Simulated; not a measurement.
TiGe₂: competing structures

All numbers below come from DFT PBE, scalar-relativistic, plane waves, PAW. Settings: cutoff 420 eV, Γ-centred meshes no coarser than 0.19 Å⁻¹ for metals and 0.3 Å⁻¹ for insulators (2π included), Gaussian smearing.

Temperature and zero-point effects are left out. The comparison covers the computed candidates alone. For metals, differences of a few meV/atom aren't resolved. No run is spin-polarised.

```csv
#,started from,space group,atoms,V (Å³/atom),ΔE (meV/atom),gap on mesh (eV)
1,database cell,Fddd (No. 70),6,16.2,0,0.00
2,"CaC2 type, changed",I4/mmm (No. 139),3,16.4,164,0.00
3,"marcasite type, changed",Immm (No. 71),3,19.4,445,0.00
4,fluorite type,Fm-3m (No. 225),3,19.7,492,0.00
```

The lowest structure: Space group Fddd (No. 70), orthorhombic, a = 5.071 Å, b = 8.661 Å, c = 8.828 Å. Ti is coordinated by 4 Ge at 2.64 Å, 6 Ge at 2.87–2.93 Å and 4 Ti at 3.34 Å; Ge is coordinated by 2 Ti at 2.64 Å, 2 Ge at 2.66 Å, 3 Ti at 2.87–2.93 Å, 3 Ge at 2.90–2.92 Å and 4 Ge at 3.34 Å. Its energy against the elements is -0.42 eV/atom. Energies over the elements count from the lowest elemental structures computed at the same level, with no empirical corrections.

```xyz
6
Lattice="0.0000 4.3307 4.4139 2.5353 0.0000 4.4139 2.5353 4.3307 0.0000" Properties=species:S:1:pos:R:3 pbc="T T T"
Ti    3.8029    6.4960    6.6208
Ti    2.5353    4.3307    4.4139
Ge    1.2676    0.7034    2.2069
Ge    1.2676    3.6273    2.2069
Ge    2.5353    1.4619    4.4139
Ge    2.5353    7.1994    4.4139
```

The second: Space group I4/mmm (No. 139), tetragonal, a = 3.376 Å, c = 8.640 Å. Around Ti lie 10 Ge at 2.77–2.92 Å and 4 Ti at 3.38 Å; Ge has 5 Ti at 2.77–2.92 Å, 5 Ge at 2.80–2.83 Å and 4 Ge at 3.38 Å.

Run times: 9 of the runs behind this (inputs of 2 to 6 atoms) took 1.4 s to 9.4 min of wall time each (median 50 s), on 1 to 4 threads of various AMD EPYC, Arm Neoverse and Intel Xeon processors (where recorded). Launch command of the longest: `dft run input.yaml --threads 1 --pin off --max-ram 2560MiB --backend cpu --events-out ev --progress --plain --runs-dir out`. Some hosts were shared, so the times are rough. The program was a development build.
